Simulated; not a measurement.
## CaCuSb: a fit and a missing row

CaCuSb, P6_3/mmc, a = 4.432 Å, c = 8.240 Å. The structure is a COD entry; whether it is the stable form wasn't checked. The program: r2SCAN, PAW, 500 eV, Γ-centred 9×9×6 mesh on 6 atoms, Gaussian smearing 0.10 eV; no spin polarisation. Shape and atoms are relaxed at each volume; pressure is positive in compression.

| V (Å³/atom) | P (GPa) |
| --- | --- |
| 21.961 | 3.68 |
| 22.662 | 1.71 |
| 23.363 | -0.01 |
| 24.064 | -1.49 |
| 24.764 | ? |

Question: Take V0 = 23.363 Å³/atom, count pressures from its P0 = -0.01 GPa, fit the third-order Birch–Murnaghan form to the other rows, and predict the missing pressure.

Answer: With the Eulerian strain f = ½[(V0/V)^(2/3) − 1] and y = (P − P0)/[3f(1 + 2f)^(5/2)], the form is the line y = B0 + 1.5 B0 (B0′ − 4) f. Rows (f, y): 0.02106, 52.7; 0.01026, 53.1; -0.00976, 53.1. Means f = 0.007187, y = 52.967; Σ(Δf)² = 0.0004891, ΣΔfΔy = -0.005549; the slope is their ratio. y = 53.05 − 11.35 f GPa, so B0 = 53.0 GPa and B0′ = 4 + 2 × (-11.35)/(3 × 53.05) = 3.86. At V = 24.764, f = -0.01904, y = 53.27 and P = -2.77 GPa. The run gave -2.78 GPa, so the fit is 0.01 GPa too high, within twice the rms miss on the fitted rows (0.006 GPa). The form still works here, 33 % of the fitted range beyond its end.

Wall-clock times with 6 atoms in the input, where recorded: r2SCAN fixed-volume relaxation (4 runs), 64 to 77 s each; r2SCAN cell relaxation, 77 s. They ran on one thread (processor not recorded). This isn't a like-for-like benchmark. The program was a development build.
